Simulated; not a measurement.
# SiS₂ — ³³S nuclear quadrupole resonance

Cell: a structure deposited in the COD, whose atoms a relaxation with r2SCAN at fixed cell left in place.

Space group I-42d (No. 122); a = 5.4200, c = 8.7180 Å.

| site | Wyckoff | site symmetry | x | y | z |
| --- | --- | --- | --- | --- | --- |
| Si | 4a | -4.. | 0.0000 | 0.0000 | 0.0000 |
| S | 8d | .2. | 0.2272 | 0.2500 | 0.1250 |

One atom of each set is listed; the run and its k-mesh use a cell of 6 atoms with edges of 5.80, 5.80, 5.80 Å.

Method: Kohn–Sham DFT, r2SCAN, plane waves and PAW, scalar-relativistic, 500 eV cutoff, Γ-centred 9×9×9 k-points, Fermi–Dirac smearing 0.01 eV.

³³S: I = 3/2, Q = -69.40 mb (year-2017 value). Static lattice, zero field.

(1) Predict the zero-field ³³S lines of each site.

Answers

(1) For I = 3/2 there is one line, ν = (|C_Q|/2)(1 + η²/3)^½.

| site | atoms | V_zz (10²¹ V/m²) | C_Q (MHz) | η | line frequencies (MHz) |
| --- | --- | --- | --- | --- | --- |
| S | 4 | -13.47 | 22.6 | 0.84 | 12.6 |

The relaxation (2 steps) took 2.2 min of wall time (2.1 min of CPU time) and 0.88 GiB at its peak, on 1 thread of Arm Neoverse V1 (aarch64; 8 cores open to the job, memory cap 3.0 GiB, no GPU), a shared host with a load of 1.1 a core.
